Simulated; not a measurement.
Does relaxation matter for the field gradients of SnS with Cs replacing Sn?

Start: a supercell of SnS (space group Cmcm) built from a computed structure from the Materials Project (it need not be an observed phase), with all atoms left at the host's positions.

```cif
data_CsSn11S12
_symmetry_space_group_name_H-M 'Amm2'
_symmetry_Int_Tables_number 38
_cell_length_a 8.1806
_cell_length_b 12.2713
_cell_length_c 11.7962
_cell_angle_alpha 90.000
_cell_angle_beta 90.000
_cell_angle_gamma 90.000
loop_
_atom_site_label
_atom_site_type_symbol
_atom_site_symmetry_multiplicity
_atom_site_Wyckoff_symbol
_atom_site_fract_x
_atom_site_fract_y
_atom_site_fract_z
Cs Cs 2 b 0.5000 0.5000 0.7051
Sn2 Sn 2 a 0.0000 0.5000 0.7051
Sn3 Sn 4 e 0.5000 0.6667 0.2051
Sn4 Sn 4 d 0.0000 0.6667 0.2051
Sn7 Sn 4 c 0.2500 0.5000 0.9616
Sn9 Sn 8 f 0.2500 0.6667 0.4616
S13 S 2 b 0.5000 0.5000 0.4872
S14 S 2 a 0.0000 0.5000 0.4872
S15 S 4 e 0.5000 0.6667 0.9872
S16 S 4 d 0.0000 0.6667 0.9872
S19 S 4 c 0.2500 0.5000 0.1795
S21 S 8 f 0.2500 0.6667 0.6795
```

One atom of each set is listed; the run and its k-mesh use a cell of 24 atoms with edges of 8.51, 11.80, 8.18 Å.

Level of theory: DFT, PBE, plane waves and PAW, scalar-relativistic, 420 eV cutoff, Γ-centred 3×3×3 k-points, Fermi–Dirac smearing 0.01 eV, cell charge -1.

The largest force at the start is 4.4 eV/Å. Relaxing the ions at fixed cell moves them by 0.470 Å at most (atom 1, Cs) and 0.174 Å rms.

| site | moved (Å) | first shell before | first shell after | V_zz before (10²¹ V/m²) | η before |
| --- | --- | --- | --- | --- | --- |
| Cs | 0.470 | 5 S at 2.57–2.91 Å | 7 S at 3.20–3.54 Å; also 2 Sn at 3.46 Å | 12.84 | 0.14 |
| Sn2 | 0.037 | 5 S at 2.57–2.91 Å | 5 S at 2.58–2.88 Å | -15.76 | 0.07 |
| Sn4 | 0.125 | 5 S at 2.57–2.91 Å | 5 S at 2.65–3.05 Å | -15.12 | 0.05 |
| Sn7 | 0.200 | 5 S at 2.57–2.91 Å | 5 S at 2.55–3.09 Å | -16.88 | 0.05 |
| Sn9 | 0.096 | 5 S at 2.57–2.91 Å | 5 S at 2.59–3.06 Å | -16.84 | 0.13 |
| S13 | 0.302 | 1 Cs at 2.57 Å, 4 Sn at 2.91 Å | 4 Sn at 2.82 Å; also 1 Cs at 3.34 Å | -11.07 | 0.02 |
| S14 | 0.046 | 5 Sn at 2.57–2.91 Å | 5 Sn at 2.58–2.93 Å | 0.16 | 0.30 |
| S15 | 0.124 | 5 Sn at 2.57–2.91 Å | 5 Sn at 2.60–3.09 Å | -0.37 | 0.51 |
| S16 | 0.106 | 5 Sn at 2.57–2.91 Å | 5 Sn at 2.65–3.06 Å | 0.48 | 0.01 |
| S19 | 0.128 | 5 Sn at 2.57–2.91 Å | 5 Sn at 2.55–3.05 Å | 0.26 | 0.27 |
| S21 | 0.205 | 4 Sn at 2.57–2.91 Å, 1 Cs at 2.91 Å | 4 Sn at 2.59–2.99 Å, 1 Cs at 3.20 Å | -5.06 | 0.05 |

(1) What are V_zz and η after the relaxation?

## Answers

(1) 

```tsv
site	V_zz after	η after	change of V_zz
Cs	3.31	0.52	-9.53
Sn2	-16.05	0.06	-0.29
Sn4	-11.22	0.30	+3.90
Sn7	-15.50	0.13	+1.38
Sn9	-13.93	0.30	+2.91
S13	-11.67	0.03	-0.60
S14	-1.67	0.05	–
S15	2.21	0.79	+2.58
S16	1.16	0.68	–
S19	1.65	0.97	+1.39
S21	-4.26	0.85	+0.80
```

The largest change of V_zz along a kept axis is on Cs, from 12.84 to 3.31. Small gradients that grow severalfold: S15 (-0.37 to 2.21), S19 (0.26 to 1.65), S14 (0.16 to -1.67). In per cent, |V_zz| changes by -74 on Cs, -26 to +2 on Sn, -16 to +5 on S (all sites that start above 0.5). Where |V_zz| stays above 0.1 and the axes keep their order, η moves most on S21, from 0.05 to 0.85. On Sn9 V_xx and V_yy change places (or their axes turn by over 50°), so the two values of η hide a larger change. V_zz changes sign on S15 (axis turned by 32°). On S16, S14 the largest principal value lies along another axis in the second run, so the two V_zz can't be compared directly. The table leaves out 1 of the 12 sites, with |V_zz| up to 15.21; their tensors move by 4.50 at most along any direction. The statements above cover all sites. The host's own positions weren't relaxed first, so part of the change far from the defect can be the host's relaxation.

The defect repeats with the cell of 24 atoms, so it feels its images: sites between two images don't show the values beside a lone defect, and zeros or small values of η there can come from the images' arrangement. S and Sn carry a gradient in the pure host already, so the values there aren't the defect's effect alone. A uniform background compensates the cell's charge. Without spin–orbit coupling (the program notes it for Cs and Sn) the gradients can shift by some per cent, and by up to a factor of two, as the program warns.
Before: With a gap of 0.9 eV on this mesh, small gradients can still move by 0.1 × 10²¹ V/m² or more as the k-mesh gets denser. The neighbours have not yet relaxed around the defect (largest force 4.4 eV/Å), so the values at and beside it are those of a strained start, not of the defect in a real crystal.
After: The relaxation keeps the site symmetry mm2 of the start, so the impurity can move only along its axis; a start off the site could end lower.

Of two timed runs behind this (inputs of 24 atoms), the shorter took 1.9 min of wall time and the longer 6.6 min, on one thread of Arm Neoverse V2. Launch command: `dft run input.yaml --threads 1 --pin off --max-ram 3072MiB --backend cpu --events-out ev --progress --plain --runs-dir out`. The machines were shared, and the program was a development build.
